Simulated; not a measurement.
Input and command of a plane-wave DFT calculation:

```yaml
crystal:
  lattice:
    - [5.1211073619, 0.0, 0.0]
    - [0.0, 6.3172151639, 0.0]
    - [0.0, 0.0, 3.8202853231]
  atoms:
    - { symbol: Cu, position: [0.0, 0.0, 0.0], spin: 2.5 }
    - { symbol: Cu, position: [0.5, 0.5, 0.5], spin: 2.5 }
    - { symbol: Se, position: [0.1835, 0.3849, 0.0] }
    - { symbol: Se, position: [0.8165, 0.6151, 0.0] }
    - { symbol: Se, position: [0.6835, 0.1151, 0.5] }
    - { symbol: Se, position: [0.3165, 0.8849, 0.5] }
basis:
  ecutwfc: 420
kpoints:
  mp_grid: { grid: [8, 6, 10] }
hamiltonian:
  xc: pbe
scf:
  occupations: { method: gaussian, width: 0.1 }
  lower_state_search: "off"
output:
  forces: true
  stress: true
  eigenvalues: true
  populations: true
magnetization:
  spin_polarized: true
```

```bash
dft run input.yaml --threads 1 --pin off --max-ram 2560MiB --backend cpu --events-out ev --progress --plain --runs-dir out
```

Processor: Arm Neoverse V1, 1 thread, on a host shared with other jobs.

Question: How long does it run, and how much memory does it take?

Answer: About 4.7 min on 1 thread of Arm Neoverse V1, on a shared host, peak memory 1.2 GiB. It solves 65 bands at 120 k points (the mesh reduced by the symmetry that the task leaves, which can be less than the crystal's) with about 2425 plane waves, in 18 SCF iterations.
